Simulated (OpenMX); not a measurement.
# Cu (P-1) in OpenMX: convergence with ElectronicTemperature

Aim: find how far ElectronicTemperature must go before the results for Cu settle, at PBE. This setting moves, with any that are tied to it; all else stays.

All numbers are computed with OpenMX 3.8.5; they aren't measurements. Logs are shortened: lines on timing, memory, paths and dates and some standing lists are left out, and cuts for length are marked.

## (1) The cell of the first run

The typed cell holds 1 atom: a = 2.424 Å, b = 2.457 Å, c = 2.487 Å, α = 108.74°, β = 106.51°, γ = 112.60°.

This isn't the form of Cu at room conditions, which is fcc.

The cell isn't the ideal one: cell strained at random at fixed volume.

## (2) With ElectronicTemperature 3000 K

Cu.dat

```
System.CurrrentDirectory             ./
System.Name                          Cu
DATA.PATH                            ./DFT_DATA13
level.of.stdout                      1
level.of.fileout                     0
Species.Number                       1
<Definition.of.Atomic.Species
  Cu  Cu6.0H-s2p2d1          Cu_PBE13H
Definition.of.Atomic.Species>

Atoms.Number                         1
Atoms.SpeciesAndCoordinates.Unit     Ang
<Atoms.SpeciesAndCoordinates
    1  Cu    0.0418348727    0.0533903972    0.0222158775   9.500  9.500
Atoms.SpeciesAndCoordinates>

Atoms.UnitVectors.Unit               Ang
<Atoms.UnitVectors
    -1.4146400000    1.4420360000    1.3390000000
     1.4277190000   -1.4579380000    1.3693850000
     1.4527630000    1.4960610000   -1.3556730000
Atoms.UnitVectors>

scf.XcType                           GGA-PBE
scf.SpinPolarization                 off
scf.ElectronicTemperature            3000.0
scf.energycutoff                     500.0
scf.maxIter                          100
scf.EigenvalueSolver                 band
scf.Kgrid                            9 9 9
scf.Mixing.Type                      rmm-diisk
scf.Init.Mixing.Weight               0.05
scf.Min.Mixing.Weight                0.001
scf.Max.Mixing.Weight                0.3
scf.Mixing.History                   25
scf.Mixing.StartPulay                8
scf.criterion                        1.0e-8
scf.stress.tensor                    on
MD.Type                              nomd
```

Potentials or basis: OpenMX 2013 PBE set, Cu6.0H-s2p2d1, grid cutoff 500 Ry.

The run is started by

```console
> openmx Cu.dat -nt 1 > Cu.std
```

It took 36 s on 1 thread of Arm Neoverse N1, shared host; peak memory 0.3 GiB.

What came out:

```yaml
Free_energy: -5379.8736 eV
Pressure: 10.8 GPa
Band_gap_on_the_k_mesh: none (metal or under the smearing width)
```

## (3) With ElectronicTemperature 2000 K

Edit Cu.dat of step 2 so:

```diff
@@ -25,3 +25,3 @@
 scf.SpinPolarization                 off
-scf.ElectronicTemperature            3000.0
+scf.ElectronicTemperature            2000.0
 scf.energycutoff                     500.0
```

Potentials or basis: OpenMX 2013 PBE set, Cu6.0H-s2p2d1, grid cutoff 500 Ry.

The run is started by

```console
> openmx Cu.dat -nt 1 > Cu.std
```

Run time: 35 s. Hardware: 1 thread of Arm Neoverse N1, shared host; peak memory 0.3 GiB.

Results:

* Free energy: -5379.8587 eV
* Pressure: 10.8 GPa
* Band gap on the k mesh: none (metal or under the smearing width)

## (4) With ElectronicTemperature 1200 K

Edit Cu.dat of step 3 so:

```diff
@@ -25,3 +25,3 @@
 scf.SpinPolarization                 off
-scf.ElectronicTemperature            2000.0
+scf.ElectronicTemperature            1200.0
 scf.energycutoff                     500.0
```

The run is started by

```console
> openmx Cu.dat -nt 1 > Cu.std
```

Run time: 35 s. Hardware: 1 thread of Arm Neoverse N1, shared host; peak memory 0.3 GiB.

What came out:

| Quantity | Value |
| --- | --- |
| Free energy | -5379.8513 eV |
| Pressure | 10.8 GPa |
| Band gap on the k mesh | none (metal or under the smearing width) |

## (5) With ElectronicTemperature 800 K

Edit Cu.dat of step 4 so:

```diff
@@ -25,3 +25,3 @@
 scf.SpinPolarization                 off
-scf.ElectronicTemperature            1200.0
+scf.ElectronicTemperature            800.0
 scf.energycutoff                     500.0
```

The run is started by

```console
> openmx Cu.dat -nt 1 > Cu.std
```

Wall time 35 s (1 thread of Arm Neoverse N1, shared host); peak memory 0.3 GiB.

What came out:

| Item | Value |
| --- | --- |
| Free energy | -5379.8488 eV |
| Pressure | 10.9 GPa |
| Band gap on the k mesh | none (metal or under the smearing width) |

## (6) With ElectronicTemperature 500 K

Edit Cu.dat of step 5 so:

```diff
@@ -25,3 +25,3 @@
 scf.SpinPolarization                 off
-scf.ElectronicTemperature            800.0
+scf.ElectronicTemperature            500.0
 scf.energycutoff                     500.0
```

Potentials or basis: OpenMX 2013 PBE set, Cu6.0H-s2p2d1, grid cutoff 500 Ry.

The run is started by

```console
> openmx Cu.dat -nt 1 > Cu.std
```

Run time: 35 s. Hardware: 1 thread of Arm Neoverse N1, shared host; peak memory 0.3 GiB.

What came out:

| Quantity | Value |
| --- | --- |
| Free energy | -5379.8475 eV |
| Pressure | 10.9 GPa |
| Band gap on the k mesh | none (metal or under the smearing width) |

## (7) With ElectronicTemperature 300 K

Edit Cu.dat of step 6 so:

```diff
@@ -25,3 +25,3 @@
 scf.SpinPolarization                 off
-scf.ElectronicTemperature            500.0
+scf.ElectronicTemperature            300.0
 scf.energycutoff                     500.0
```

The run is started by

```console
> openmx Cu.dat -nt 1 > Cu.std
```

Run time: 33 s. Hardware: 1 thread of Arm Neoverse N1, shared host; peak memory 0.3 GiB.

What came out:

| Item | Value |
| --- | --- |
| Free energy | -5379.8468 eV |
| Pressure | 10.9 GPa |
| Band gap on the k mesh | none (metal or under the smearing width) |

## (8) With ElectronicTemperature 150 K

Edit Cu.dat of step 7 so:

```diff
@@ -25,3 +25,3 @@
 scf.SpinPolarization                 off
-scf.ElectronicTemperature            300.0
+scf.ElectronicTemperature            150.0
 scf.energycutoff                     500.0
```

The run is started by

```console
> openmx Cu.dat -nt 1 > Cu.std
```

Wall time 36 s (1 thread of Arm Neoverse N1, shared host); peak memory 0.3 GiB.

Results:

```yaml
Free_energy: -5379.8465 eV
Pressure: 10.9 GPa
Band_gap_on_the_k_mesh: none (metal or under the smearing width)
```

## (9) With ElectronicTemperature 75 K

Edit Cu.dat of step 8 so:

```diff
@@ -25,3 +25,3 @@
 scf.SpinPolarization                 off
-scf.ElectronicTemperature            150.0
+scf.ElectronicTemperature            75.0
 scf.energycutoff                     500.0
```

Potentials or basis: OpenMX 2013 PBE set, Cu6.0H-s2p2d1, grid cutoff 500 Ry.

The run is started by

```console
> openmx Cu.dat -nt 1 > Cu.std
```

Cu.out:

```text
Required cutoff energy (Ryd) for 3D-grids = 500.0000
      Used cutoff energy (Ryd) for 3D-grids = 514.2039, 512.6139, 498.9944
  Num. of grids of a-, b-, and c-axes = 27, 27, 28

  Num.Grid1.    27
  Num.Grid2.    27
  Num.Grid3.    28

  Cell_Volume =     77.323026791638 (Bohr^3)
  GridVol     =      0.003788116147 (Bohr^3)
  Cell vectors (bohr) of the grid cell (gtv)
    gtv_a = -0.099010443425,  0.100927885395,  0.093716411063
    gtv_b =  0.099925840692, -0.102040864012,  0.095843052699
    gtv_c =  0.098047285584,  0.100969476864, -0.091494660718
    |gtv_a| =  0.169623912407
    |gtv_b| =  0.171998262541
    |gtv_c| =  0.167867145114

***********************************************************

***********************************************************
                  SCF history at MD= 1
***********************************************************

   SCF=   1  NormRD=  1.000000000000  Uele= -29.471149813787
   SCF=   2  NormRD=  0.486399418529  Uele= -29.443169558561
   SCF=   3  NormRD=  0.453736650373  Uele= -29.412824417089
   SCF=   4  NormRD=  0.325417689281  Uele= -29.295689044185
   SCF=   5  NormRD=  0.232233160711  Uele= -29.263093189522
   SCF=   6  NormRD=  0.163649757923  Uele= -29.252072145514
   SCF=   7  NormRD=  0.114696603739  Uele= -29.247195709560
   SCF=   8  NormRD=  0.080225926324  Uele= -29.244471205919
   SCF=   9  NormRD=  0.000600887633  Uele= -29.239284797235
   SCF=  10  NormRD=  0.000123367798  Uele= -29.238769502796
   SCF=  11  NormRD=  0.000003478099  Uele= -29.238858912150
   SCF=  12  NormRD=  0.000000193731  Uele= -29.238859011641
   SCF=  13  NormRD=  0.000000024674  Uele= -29.238858909537
   SCF=  14  NormRD=  0.000000000932  Uele= -29.238858894849
   SCF=  15  NormRD=  0.000000000014  Uele= -29.238858894627

***********************************************************
        Total energy (Hartree) at MD = 1
***********************************************************

  Uele.        -29.238858894627

  Ukin.        114.007894790500
  UH0.       -2176.297129031935
  UH1.           0.001857718391
  Una.        -116.240424007226
  Unl.          -2.014300715559
  Uxc0.        -10.817643822590
  Uxc1.        -10.817643822590
  Ucore.      2004.471679995384
  Uhub.          0.000000000000
  Ucs.           0.000000000000
  Uzs.           0.000000000000
  Uzo.           0.000000000000
  Uef.           0.000000000000
  UvdW           0.000000000000
  Utot.       -197.705708895625

  Note:
[... 19 lines left out ...]
  (see also PRB 72, 045121(2005) for the energy contributions)

  Chemical potential (Hartree)      -0.219551548293

***********************************************************
           Eigenvalues (Hartree) of SCF KS-eq.
***********************************************************

   Chemical Potential (Hatree) =  -0.21955154829335
   Number of States            =  19.00000000000009
   Eigenvalues
              Up-spin           Down-spin

   kloop=0
   k1=  -0.44444 k2=  -0.44445 k3=  -0.44444

    1   -4.36560053994577  -4.36560053994577
    2   -2.80324168693877  -2.80324168693877
    3   -2.80261427888977  -2.80261427888977
    4   -2.80154062556375  -2.80154062556375
    5   -0.39107473112498  -0.39107473112498
    6   -0.38975434770910  -0.38975434770910
    7   -0.30615337273621  -0.30615337273621
    8   -0.28517000320295  -0.28517000320295
    9   -0.28229930113253  -0.28229930113253
   10    0.02762562441524   0.02762562441524
   11    0.06160857329504   0.06160857329504
   12    0.13958783651327   0.13958783651327
   13    0.80909205121240   0.80909205121240

   kloop=1
   k1=  -0.44444 k2=  -0.44445 k3=  -0.33333

    1   -4.36583414849819  -4.36583414849819
    2   -2.80369356109358  -2.80369356109358
    3   -2.80262001335256  -2.80262001335256
    4   -2.80102338749920  -2.80102338749920
    5   -0.38263119792429  -0.38263119792429
    6   -0.37479095042428  -0.37479095042428
    7   -0.33224673701384  -0.33224673701384
    8   -0.29840061223966  -0.29840061223966
    9   -0.28269710541996  -0.28269710541996
   10   -0.06466750167491  -0.06466750167491
   11    0.00031383718908   0.00031383718908
   12    0.20644846589110   0.20644846589110
   13    1.20677754590497   1.20677754590497

   [... 362 further k-points ...]

   kloop=364
   k1=   0.00000 k2=  -0.00000 k3=   0.00000

    1   -4.36705988682390  -4.36705988682390
    2   -2.80017473654718  -2.80017473654718
    3   -2.79938581119267  -2.79938581119267
    4   -2.79910473194388  -2.79910473194388
    5   -0.55777405650554  -0.55777405650554
    6   -0.34771727331409  -0.34771727331409
    7   -0.33936005940942  -0.33936005940942
    8   -0.33369756732185  -0.33369756732185
    9   -0.30980599724062  -0.30980599724062
   10   -0.29801360931307  -0.29801360931307
   11    1.30011470886687   1.30011470886687
   12    1.31603439825514   1.31603439825514
   13    1.45578535376902   1.45578535376902

***********************************************************
                   Mulliken populations
***********************************************************

  Total spin moment (muB)   0.000000000

                    Up spin      Down spin     Sum           Diff
      1   Cu      9.500000000  9.500000000  19.000000000   0.000000000

 Sum of MulP: up   =     9.50000 down          =     9.50000
              total=    19.00000 ideal(neutral)=    19.00000

  Decomposed Mulliken populations

    1   Cu          Up spin      Down spin     Sum           Diff
            multiple
  s           0    0.998015593  0.998015593   1.996031186   0.000000000
   sum over m      0.998015593  0.998015593   1.996031186   0.000000000
  s           1    0.381189741  0.381189741   0.762379481   0.000000000
   sum over m      0.381189741  0.381189741   0.762379481   0.000000000
   sum over m+mul  1.379205334  1.379205334   2.758410668   0.000000000
  px          0    0.997749092  0.997749092   1.995498183   0.000000000
  py          0    0.997721913  0.997721913   1.995443827   0.000000000
  pz          0    0.997751922  0.997751922   1.995503844   0.000000000
   sum over m      2.993222927  2.993222927   5.986445854   0.000000000
  px          1    0.089559736  0.089559736   0.179119471   0.000000000
  py          1    0.090247724  0.090247724   0.180495447   0.000000000
  pz          1    0.089973261  0.089973261   0.179946521   0.000000000
   sum over m      0.269780720  0.269780720   0.539561440   0.000000000
   sum over m+mul  3.263003647  3.263003647   6.526007293   0.000000000
  d3z^2-r^2   0    0.973764065  0.973764065   1.947528130   0.000000000
  dx^2-y^2    0    0.980411907  0.980411907   1.960823815   0.000000000
  dxy         0    0.965982028  0.965982028   1.931964057   0.000000000
  dxz         0    0.969170620  0.969170620   1.938341241   0.000000000
  dyz         0    0.968462398  0.968462398   1.936924797   0.000000000
   sum over m      4.857791020  4.857791020   9.715582039   0.000000000
   sum over m+mul  4.857791020  4.857791020   9.715582039   0.000000000

***********************************************************
       xyz-coordinates (Ang) and forces (Hartree/Bohr)
***********************************************************

<coordinates.forces
  1
    1    Cu     0.04183   0.05339   0.02222   0.000000000001  0.000000000000 -0.000000000002
coordinates.forces>

***********************************************************
       Fractional coordinates of the final structure
***********************************************************

     1     Cu     0.02627300001303   0.02248899998407   0.03227899999531
```

Cu.std:

```text
*******************************************************
 Welcome to OpenMX   Ver. 3.8.5
 Copyright (C), 2002-2014, T. Ozaki
 OpenMX comes with ABSOLUTELY NO WARRANTY.
 This is free software, and you are welcome to
 redistribute it under the constitution of the GNU-GPL.
*******************************************************
[... 203 lines left out ...]
  Uzs   =       0.000000000000
  Uzo   =       0.000000000000
  Uef   =       0.000000000000
  UvdW  =       0.000000000000
  Utot  =    -197.705708895625

*******************************************************
             MD or geometry opt. at MD = 1
*******************************************************

outputting data on grids to files...

The calculation was normally finished.
```

It took 36 s on 1 thread of Arm Neoverse N1, shared host; peak memory 0.3 GiB.

Results:

```
Free energy            : -5379.8464 eV
Pressure               : 10.9 GPa
Band gap on the k mesh : none (metal or under the smearing width)
```

## (10) Summary

```tsv
ElectronicTemperature	energy less the tightest run, at zero smearing (meV/atom)	pressure (GPa)	SCF cycles	CPU time (s)	peak memory (GiB)
3000 K	0.99	10.84	14	36	0.3
2000 K	-0.78	10.80	14	35	0.3
1200 K	-0.62	10.83	14	35	0.3
800 K	-0.28	10.85	14	35	0.3
500 K	-0.07	10.86	14	35	0.3
300 K	0.00	10.87	12	33	0.3
150 K	0.01	10.87	15	36	0.3
75 K	0.00	10.87	15	36	0.3
```

Against the tightest run, the energy stays within 1 meV/atom from 3000 K on; the pressure stays within 0.1 GPa from 3000 K on. The tightest run that finished is the yardstick and may itself not be fully converged.

Caveats: the transition metal has a single d function, too few for pressures, volumes and moments; the basis of atomic orbitals isn't converged, which shifts pressures, moduli and gaps.
